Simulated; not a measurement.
# CdO (Monteponite) (Fm-3m): notebook

One crystal, CdO (Monteponite), is run at these levels: BLYP+D4, r2SCAN+rVV10, PBE; tasks: relaxation of cell and atoms, single point.

Program: an electronic-structure code. These are calculated values, not measurements. Logs are shortened: lines on timing, memory, paths and dates and some standing lists are left out, and cuts for length are marked.

### 1 The structure

It takes space group Fm-3m (No. 225, cubic). Conventional cell: a = 4.699 Å, b = 4.699 Å, c = 4.699 Å, α = 90.00°, β = 90.00°, γ = 90.00°. Around Cd (site symmetry m-3m) lie 6 O at 2.35 Å. O (site symmetry m-3m) is surrounded by 6 Cd at 2.35 Å.

### 2 Relaxation of cell and atoms, BLYP+D4

File input.yaml:

```yaml
crystal:
  lattice:
    - [0.0, 2.3495, 2.3495]
    - [2.3495, 0.0, 2.3495]
    - [2.3495, 2.3495, 0.0]
  atoms:
    - { symbol: Cd, position: [0.0, 0.0, 0.0] }
    - { symbol: O, position: [0.5, 0.5, 0.5] }
hamiltonian:
  xc: blyp
  pseudopotentials: { kind: paw }
  dispersion: d4
kpoints:
  mp_grid: { grid: [10, 10, 10] }
scf:
  occupations: { method: fermi_dirac, width: 0.05 }
output:
  forces: true
  stress: true
relax:
  f_tol: 0.01
  max_steps: 40
  cell: { stress_tol: 0.05 }
```

Potentials or basis: built-in PAW.

On the command line:

```
$ dft run input.yaml --threads 2 --pin off --max-ram 5120MiB --backend cpu --events-out ev --progress --plain --runs-dir out
```

What it wrote:

```text
Warning: RAYON_NUM_THREADS=2 ignored (pool sized by the plan → 2); use --threads N
Engine: dft, x86_64-unknown-linux-gnu
Pseudopotentials: kind: paw
Pseudopotential: Cd, paw, valence charge 20, recommended cutoff 420 eV (normal), Cd.paw
Pseudopotential: O, paw, valence charge 6, recommended cutoff 420 eV (normal), O.paw
Functional definition: BLYP
  parameter beta = 0.0042
  parameter a = 0.04918
  parameter b = 0.132
  parameter c = 0.2533
  parameter d = 0.349
  exchange = b88_x(beta = beta)
  correlation = lyp_c(a = a, b = b, c = c, d = d)
Crystal: 2 atoms, lattice volume = 25.939 Å³
Basis set: ecut = 420 eV, 531 PW (Γ), exchange–correlation on 48×48×48 points (8 copies of the dense FFT grid, shifted against one another)
Bands: 17, of which v1, the nominal top of the filled ones, is band 13 counted from 1 (12 counted from 0)
Symmetry: 48 space group operations
Space group: Fm-3m (ITA 225), of the structure as read, at distance tolerance 3.0e-5 Å
k-points: 47 of 1000
Non-local potential: Cd, projectors of the file, l = 0: 3, l = 1: 2, l = 2: 2, l = 3: 1
Non-local potential: O, projectors of the file, l = 0: 2, l = 1: 2, l = 2: 1
PAW form: soft (Blöchl's): semilocal exchange-correlation on the pseudo side does not see the compensation charge
PAW frozen core: Cd, regenerated for the run's functional, and the local potential with it (the file was generated under x = pbe(κ = 0.804, μ = 0.2195149727645171), c = pbe(β = 0.06672455060314922))
PAW frozen core: O, regenerated for the run's functional, and the local potential with it (the file was generated under x = pbe(κ = 0.804, μ = 0.2195149727645171), c = pbe(β = 0.06672455060314922))
PAW one-centre angular grid: Cd, 590 points (default); XC on 64 Gauss nodes
PAW one-centre angular grid: O, 110 points (default); XC on 64 Gauss nodes
Initial density: superposition of atomic densities (neutral atoms: chi_scale 0, normalization atom), corrected by the library's trained network
Initial wavefunctions: pseudopotential atomic-orbital guess
Functional: x = b88, c = lyp
SCF iter   1: F=—  HF=-8840.137284 eV  |F-HF|=—  |Δ(HF+E_count)|=         —  Δρ=2.01e-2  dr2=8.41e-2  ethr=1.77e-3  ⟨swp⟩=5.3  Hψ=3590  notcnv=0
preconditioner: auto → none  [insulator: Δε(μ)=0.809 eV  Ē_g=15.571 eV  σ=0.050 eV  W_gap=0.96  n_scr=14 (ndim 8)  ℏωp=30.9 eV  f_vac=0.000  D(μ)=0.04/eV (n_scr^D=0)  ε∞_Penn≈4.9]
SCF iter   2: F=—  HF=-8840.119324 eV  |F-HF|=—  |Δ(HF+E_count)|=   1.80e-2  Δρ=5.83e-3  dr2=8.76e-3  ethr=3.23e-4  ⟨swp⟩=2.0  Hψ=1355  notcnv=0
SCF iter   3: F=—  HF=-8840.117466 eV  |F-HF|=—  |Δ(HF+E_count)|=   1.86e-3  Δρ=6.57e-4  dr2=8.03e-5  ethr=3.37e-5  ⟨swp⟩=2.0  Hψ=1242  notcnv=0
SCF iter   4: F=—  HF=-8840.117403 eV  |F-HF|=—  |Δ(HF+E_count)|=   6.29e-5  Δρ=1.03e-4  dr2=1.94e-6  ethr=3.09e-7  ⟨swp⟩=2.2  Hψ=1043  notcnv=0
iter 5 did not close the SCF: its close was put off for the readings that it lacked (scf_convergence_deferred on its scf_iter line)
SCF iter   5: F=-8840.117403 eV  HF=-8840.117403 eV  |F-HF|=3.06e-8  |Δ(HF+E_count)|=   6.70e-7  Δρ=2.24e-5  dr2=3.90e-8  ethr=7.45e-9  ⟨swp⟩=2.1  Hψ=1326  notcnv=0
SCF iter   6: F=-8840.117403 eV  HF=-8840.117403 eV  |F-HF|=9.70e-9  |Δ(HF+E_count)|=   4.64e-8  Δρ=6.18e-6  dr2=2.96e-9  ethr=1.50e-10  ⟨swp⟩=1.9  Hψ=2547  notcnv=0
SCF 1 converged in 6 iterations: F = -8840.117403 eV  dr2 = 2.96e-9
relax step   1: F+E_penalty+E_count = -8840.11740264 eV  Δ(F+E_penalty+E_count) = +0.000e0 eV  max|allowed force component| = 7.954e-30 eV/Å  Δτ_max = 0.0000 Å  P = +4.801 GPa  Ω = 25.939 Å³  (6 SCF iters, dr2 threshold 1.00e-7 eV, accepted)
Crystal: 2 atoms, lattice volume = 26.987 Å³
Initial density: handed on by an earlier stage of this run
Initial wavefunctions: those handed on with the density
iter 1 solved again at ethr=1.41e-5 eV; its pass at ethr=3.10e-3 eV (dr2=3.66e-3 eV) is discarded
SCF iter   1: F=—  HF=-8840.126248 eV  |F-HF|=—  |Δ(HF+E_count)|=         —  Δρ=3.94e-3  dr2=3.58e-3  ethr=1.41e-5  ⟨swp⟩=1.0  Hψ=4658  notcnv=0
preconditioner: auto → none  [insulator: Δε(μ)=0.617 eV  Ē_g=15.215 eV  σ=0.050 eV  W_gap=0.97  n_scr=14 (ndim 8)  ℏωp=30.3 eV  f_vac=0.012  D(μ)=0.04/eV (n_scr^D=0)  ε∞_Penn≈5.0]
SCF iter   2: F=—  HF=-8840.125493 eV  |F-HF|=—  |Δ(HF+E_count)|=   7.55e-4  Δρ=2.28e-3  dr2=1.09e-3  ethr=1.38e-5  ⟨swp⟩=2.0  Hψ=1350  notcnv=0
SCF iter   3: F=—  HF=-8840.125249 eV  |F-HF|=—  |Δ(HF+E_count)|=   2.44e-4  Δρ=9.65e-4  dr2=1.49e-4  ethr=4.21e-6  ⟨swp⟩=2.0  Hψ=1193  notcnv=0
SCF iter   4: F=—  HF=-8840.125164 eV  |F-HF|=—  |Δ(HF+E_count)|=   8.46e-5  Δρ=2.73e-4  dr2=1.49e-5  ethr=5.74e-7  ⟨swp⟩=2.2  Hψ=965  notcnv=0
SCF iter   5: F=—  HF=-8840.125164 eV  |F-HF|=—  |Δ(HF+E_count)|=   5.38e-7  Δρ=4.11e-5  dr2=2.77e-7  ethr=5.73e-8  ⟨swp⟩=2.2  Hψ=1227  notcnv=0
[... 26 lines left out ...]
SCF iter   2: F=—  HF=-8840.130483 eV  |F-HF|=—  |Δ(HF+E_count)|=   4.66e-5  Δρ=1.83e-4  dr2=3.22e-6  ethr=1.88e-8  ⟨swp⟩=2.0  Hψ=1223  notcnv=0
SCF iter   3: F=—  HF=-8840.130508 eV  |F-HF|=—  |Δ(HF+E_count)|=   2.46e-5  Δρ=1.12e-4  dr2=8.50e-7  ethr=1.24e-8  ⟨swp⟩=2.0  Hψ=1163  notcnv=0
SCF iter   4: F=—  HF=-8840.130516 eV  |F-HF|=—  |Δ(HF+E_count)|=   8.08e-6  Δρ=9.54e-6  dr2=5.58e-9  ethr=3.27e-9  ⟨swp⟩=2.0  Hψ=1223  notcnv=0
SCF iter   5: F=—  HF=-8840.130516 eV  |F-HF|=—  |Δ(HF+E_count)|=   7.90e-8  Δρ=2.37e-6  dr2=6.91e-10  ethr=2.15e-11  ⟨swp⟩=2.0  Hψ=1220  notcnv=0
SCF iter   6: F=-8840.130516 eV  HF=-8840.130516 eV  |F-HF|=9.09e-12  |Δ(HF+E_count)|=   1.46e-9  Δρ=2.05e-7  dr2=5.50e-12  ethr=1.00e-12  ⟨swp⟩=3.3  Hψ=3453  notcnv=0
SCF 5 converged in 6 iterations: F = -8840.130516 eV  dr2 = 5.50e-12
relax step   5: F+E_penalty+E_count = -8840.13051574 eV  Δ(F+E_penalty+E_count) = -4.030e-3 eV  max|allowed force component| = 6.623e-30 eV/Å  Δτ_max = 0.0000 Å  P = +0.192 GPa  Ω = 26.796 Å³  stress off target by 1.92e-1 GPa  SCF on the basis re-selected at this cell (its energy is not comparable with the rows above)  (6 SCF iters)
basis re-selected at this cell: Δ(F+E_penalty+E_count) = -4.030e-3 eV, ΔP = +0.193 GPa vs the last step (what re-selecting the basis moved, of the pressure what is left beyond the Pulay correction that the steps carried, after the strain that the cell walked since its last selection, with what the two solves' SCF thresholds leave and, on support functions, any second-order correction that the steps lacked; it is no measure of the basis error at this ecutwfc). This SCF's stress stands 1.92e-1 GPa from its target on what of the cell is left free (relax.cell.stress_tol is 5.00e-2 GPa) and its largest allowed force component is 6.62e-30 eV/Å (relax.f_tol is 1.00e-2 eV/Å): not within both, so this SCF does not close the relaxation
Crystal: 2 atoms, lattice volume = 26.833 Å³
iter 1 solved again at ethr=2.24e-8 eV; its pass at ethr=3.10e-3 eV (dr2=5.83e-6 eV) is discarded
SCF iter   1: F=—  HF=-8840.130435 eV  |F-HF|=—  |Δ(HF+E_count)|=         —  Δρ=1.32e-4  dr2=4.01e-6  ethr=2.24e-8  ⟨swp⟩=2.0  Hψ=4515  notcnv=0
preconditioner: auto → none  [insulator: Δε(μ)=0.647 eV  Ē_g=15.285 eV  σ=0.050 eV  W_gap=0.97  n_scr=14 (ndim 8)  ℏωp=30.4 eV  f_vac=0.011  D(μ)=0.04/eV (n_scr^D=0)  ε∞_Penn≈5.0]
SCF iter   2: F=—  HF=-8840.130395 eV  |F-HF|=—  |Δ(HF+E_count)|=   3.95e-5  Δρ=7.36e-5  dr2=1.09e-6  ethr=1.54e-8  ⟨swp⟩=2.0  Hψ=1223  notcnv=0
SCF iter   3: F=—  HF=-8840.130395 eV  |F-HF|=—  |Δ(HF+E_count)|=   2.33e-7  Δρ=3.34e-5  dr2=1.78e-7  ethr=4.18e-9  ⟨swp⟩=2.0  Hψ=1199  notcnv=0
SCF iter   4: F=-8840.130395 eV  HF=-8840.130395 eV  |F-HF|=3.56e-9  |Δ(HF+E_count)|=   2.87e-8  Δρ=9.41e-6  dr2=1.83e-8  ethr=3.56e-10  ⟨swp⟩=4.0  Hψ=2329  notcnv=0
SCF 6 converged in 4 iterations: F = -8840.130395 eV  dr2 = 1.83e-8
relax step   6: F+E_penalty+E_count = -8840.13039505 eV  Δ(F+E_penalty+E_count) = +1.207e-4 eV  max|allowed force component| = 6.048e-30 eV/Å  Δτ_max = 0.0000 Å  P = +0.006 GPa  Ω = 26.833 Å³  energy of the carried Pulay correction = -1.438e-4 eV  (4 SCF iters, dr2 threshold 9.25e-8 eV, accepted)
iter 1 solved again at ethr=9.57e-9 eV; its pass at ethr=3.10e-3 eV (dr2=2.49e-6 eV) is discarded
SCF iter   1: F=—  HF=-8840.130458 eV  |F-HF|=—  |Δ(HF+E_count)|=         —  Δρ=9.18e-6  dr2=1.98e-8  ethr=9.57e-9  ⟨swp⟩=3.1  Hψ=5837  notcnv=0
SCF iter   2: F=—  HF=-8840.130420 eV  |F-HF|=—  |Δ(HF+E_count)|=   3.86e-5  Δρ=6.69e-6  dr2=6.71e-9  ethr=7.60e-11  ⟨swp⟩=2.0  Hψ=1226  notcnv=0
SCF iter   3: F=—  HF=-8840.130420 eV  |F-HF|=—  |Δ(HF+E_count)|=  7.19e-10  Δρ=4.24e-6  dr2=3.85e-9  ethr=2.58e-11  ⟨swp⟩=2.0  Hψ=1223  notcnv=0
SCF iter   4: F=—  HF=-8840.130420 eV  |F-HF|=—  |Δ(HF+E_count)|=  6.57e-10  Δρ=6.76e-7  dr2=1.04e-10  ethr=1.48e-11  ⟨swp⟩=2.0  Hψ=993  notcnv=0
SCF iter   5: F=-8840.130420 eV  HF=-8840.130420 eV  |F-HF|=1.82e-12  |Δ(HF+E_count)|=  2.73e-11  Δρ=1.94e-7  dr2=3.73e-12  ethr=1.00e-12  ⟨swp⟩=5.0  Hψ=2952  notcnv=0
SCF 7 converged in 5 iterations: F = -8840.130420 eV  dr2 = 3.73e-12
relax step   7: F+E_penalty+E_count = -8840.13041973 eV  Δ(F+E_penalty+E_count) = -2.468e-5 eV  max|allowed force component| = 6.048e-30 eV/Å  Δτ_max = 0.0000 Å  P = +0.010 GPa  Ω = 26.833 Å³  stress off target by 9.71e-3 GPa  SCF on the basis re-selected at this cell (its energy is not comparable with the rows above)  (5 SCF iters)
basis re-selected at this cell: Δ(F+E_penalty+E_count) = -2.468e-5 eV, ΔP = +0.004 GPa vs the last step (what re-selecting the basis moved, of the pressure what is left beyond the Pulay correction that the steps carried, after the strain that the cell walked since its last selection, with what the two solves' SCF thresholds leave and, on support functions, any second-order correction that the steps lacked; it is no measure of the basis error at this ecutwfc). This SCF's stress stands 9.71e-3 GPa from its target on what of the cell is left free (relax.cell.stress_tol is 5.00e-2 GPa) and its largest allowed force component is 6.05e-30 eV/Å (relax.f_tol is 1.00e-2 eV/Å): within both
SCF converged after 5 iterations
Free energy (F): -8840.130420 eV
Harris-Foulkes:  -8840.130420 eV  (|F-HF|=1.82e-12)
Internal energy: -8840.129874 eV  (E = F + TS)
E sigma→0 (E₀):  -8840.130147 eV
Entropy (-TS):   -0.000545 eV (-0.273 meV/atom)
Fermi energy:    12.544173 eV
--- Per-component energies (eV) ---
  E_band       = -358.927737
  E_kinetic    = 680.293676
  E_local      = -3096.653097  (includes V_loc(G=0)·N_el)
  E_nonlocal   = 81.748381
  E_hartree    = 1431.288977
  E_xc         = -247.598089
  E_vxc        = -311.155473  (∫ρ·V_xc dr)
  E_paw        = -4263.432435  (= ΣΔE_a)
  E_vpaw       = -575.741590  (= ΣTr[D̂ρ^β])
  E_aug_tail   = 0.002418  (compensation charges beyond the density's cutoff)
  E_ewald      = -3424.703785
  E_disp       = -1.159173  (pairwise vdW)
  E_core_change = 0.083253  (= ΣΔE_core)
  E_smearing   = -0.000545  (= −TS)
  E_closure    = 0.000000  (closes the sum)
  Σ components = -8840.130420   (vs F -8840.130420, Δ=0.00e0)
--- Forces (eV/Å), atoms counted from 1 ---
  atom   1  Cd    -0.00000000     0.00000000     0.00000000
  atom   2  O      0.00000000    -0.00000000     0.00000000
  max |Σ_I F_I| component: 9.99e-30 eV/Å
--- Stress (GPa, compression-positive) ---
        0.009707      -0.000000      -0.000000
       -0.000000       0.009707       0.000000
       -0.000000       0.000000       0.009707
  P = ⅓ Tr σ = 0.0097 GPa (0.097 kbar)
--- Relaxed structure (5 steps of the walk, 5 accepted, 2 SCFs on fresh bases) ---
  F+E_penalty+E_count = -8840.13041973 eV   max|allowed force component| = 6.048e-30 eV/Å   (the final SCF, on the basis selected at the relaxed cell)
  cell:  # Å, volume = 26.8331 Å³
    - [-5.915408470744806e-34, 2.3761845934253123, 2.3761845934253123]
    - [2.3761845934253123, 6.599041710195076e-35, 2.3761845934253123]
    - [2.3761845934253123, 2.3761845934253123, 2.5069765316390776e-34]
  atoms:
    - { symbol: Cd, position: [1.494279546513878e-36, -1.3608617298669412e-36, -1.6276973631600384e-36] }
    - { symbol: O, position: [0.5, 0.5, 0.5] }
```

It took 4.6 s on 2 threads of Intel Xeon Platinum 8559C (Emerald Rapids), shared host; peak memory 0.44 GiB.

Results:

```yaml
Free_energy: -8840.1304 eV
Relaxed_volume: 13.42 Å³/atom
Relaxed_cell: a = 3.360 Å, b = 3.360 Å, c = 3.360 Å, α = 60.00°, β = 60.00°, γ = 60.00°
Space_group_after_relaxing_to_0.05_Å: Fm-3m (No. 225)
Energy_gained_by_relaxing: 6.5 meV/atom
Ionic_steps: 7
Pressure_after_relaxing: 0.0 GPa
```

Step by step:
| step | energy change (eV) | largest force (eV/Å) | volume (Å³) |
| --- | --- | --- | --- |
| 1 | 0.0000 | 0.0000 | 25.94 |
| 2 | -0.0078 | 0.0000 | 26.99 |
| 3 | -0.0090 | 0.0000 | 26.81 |
| 4 | -0.0091 | 0.0000 | 26.80 |
| 5 | -0.0131 | 0.0000 | 26.80 |
| 6 | -0.0130 | 0.0000 | 26.83 |
| 7 | -0.0130 | 0.0000 | 26.83 |

Final structure:
```
Cd O
1.0
     0.00000    2.37618    2.37618
     2.37618    0.00000    2.37618
     2.37618    2.37618    0.00000
Cd O
1 1
Direct
  0.00000 0.00000 0.00000
  0.50000 0.50000 0.50000
```

Caveat: the plane-wave basis is chosen anew once the cell has moved, so the energies of steps on either side of that aren't comparable; the pressure holds a Pulay correction of +0.6 GPa for the finite cutoff; the PAW data sets come from PBE, with cores solved anew for the run's functional, which leaves a small shift of forces and pressure. Zero-point motion and thermal expansion aren't in these numbers.

[end of part 1 of 2]
